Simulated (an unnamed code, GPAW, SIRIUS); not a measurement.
# CuPt: programs and potentials compared

```xyz
2
Lattice="1.3623 0.7865 4.2445 -1.3623 0.7865 4.2445 0.0000 -1.5730 4.2445" Properties=species:S:1:pos:R:3 pbc="T T T"
Pt    0.0000    0.0000    6.3667
Cu    0.0000    0.0000    0.0000
```

The cell comes from a database or a generator and needn't be the stable form of this composition.

Alike in all runs: task single point; functional PBEsol; k mesh 11 × 11 × 11; occupations fermi-dirac, width 0.05 eV; no spin polarisation; no spin-orbit coupling. Pressure is positive in compression and, in plane waves, holds the error of the finite cutoff.

```json
{"program and potentials": "GPAW, PAW data sets generated for this functional", "plane-wave cutoff (eV)": "600", "notes": "13.5 valence electrons an atom on average; this data set often lies off other programs", "pressure (GPa)": "-3.07"}
{"program and potentials": "SIRIUS, PseudoDojo 0.4.1 PBEsol standard (scalar relativistic)", "plane-wave cutoff (eV)": "1254", "notes": "18.5 valence electrons an atom on average", "pressure (GPa)": "-4.27"}
{"program and potentials": "unnamed code, all-electron LAPW, scalar-relativistic", "plane-wave cutoff (eV)": "-", "notes": "-", "pressure (GPa)": "-3.90"}
```

The pressure spans -4.27 (SIRIUS, PseudoDojo 0.4.1 PBEsol standard (scalar relativistic)) to -3.07 GPa (GPAW, PAW data sets generated for this functional), with all-electron results at -3.90.

Differences between rows come from potentials, basis sets and numerical settings, since the functional is the same but for its coding. Runs on potential files found faulty are left out.

Wall-clock times with 2 atoms in the input: PBEsol single point in the unnamed code, 65 s on one thread of Arm Neoverse V1. The hosts were shared, so the times are rough. The unnamed code was a development build.
